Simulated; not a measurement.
The system is Fe2Ge.

```
Ge Fe
1.0
     4.16363    0.00000    0.00000
    -2.08182    3.60581    0.00000
     0.00000    0.00000    2.62647
Ge Fe
1 2
Direct
  0.00000 0.00000 0.00000
  0.33333 0.66667 0.50000
  0.66667 0.33333 0.50000
```

The cell comes from a database or a generator and needn't be the stable form of this composition.

Program: an electronic-structure code. Alike in all runs: level PBEsol; potentials or basis built-in PAW; cell as given; cutoff (eV) 420; smearing fermi-dirac 0.05 eV.

Q: Order these runs on this cell by their pressure, lowest first.
A. spin collinear, program default start; fixed moment (μB) 0.0; k mesh 6 × 6 × 8
B. spin collinear, ferromagnetic start; fixed moment (μB) 9.0; k mesh 6 × 6 × 8
C. spin collinear, ferromagnetic start; fixed moment (μB) 7.5; k mesh 6 × 6 × 8
D. spin collinear, ferromagnetic start; k mesh 7 × 7 × 10; points for each segment of the path 14
E. spin collinear, ferromagnetic start; fixed moment (μB) 1.5; k mesh 6 × 6 × 8

A: A (-24.0 GPa), E (-22.4 GPa), D (-7.1 GPa), C (17.0 GPa), B (36.0 GPa).

Caveats: the PAW data sets come from PBE, with cores solved anew for the run's functional, which leaves a small shift of forces and pressure; the total moment is fixed, so each spin has its own Fermi level (some runs); the thresholds are loose for stress (some runs); the pressure on the cell as given is tens of GPa (some runs).

Wall time of the runs with 3 atoms in the input: PBEsol single point (4 runs), 3.7 to 9.7 s each; PBEsol band structure, 22 s. They ran on 2 threads of Intel Xeon at 2.5 GHz (Skylake/Cascade Lake). Launch command: `dft run input.yaml --threads 2 --pin off --max-ram 5632MiB --backend cpu --events-out ev --progress --plain --runs-dir out`. This isn't a like-for-like benchmark. The hosts were shared, so the times are rough. The program was a development build.
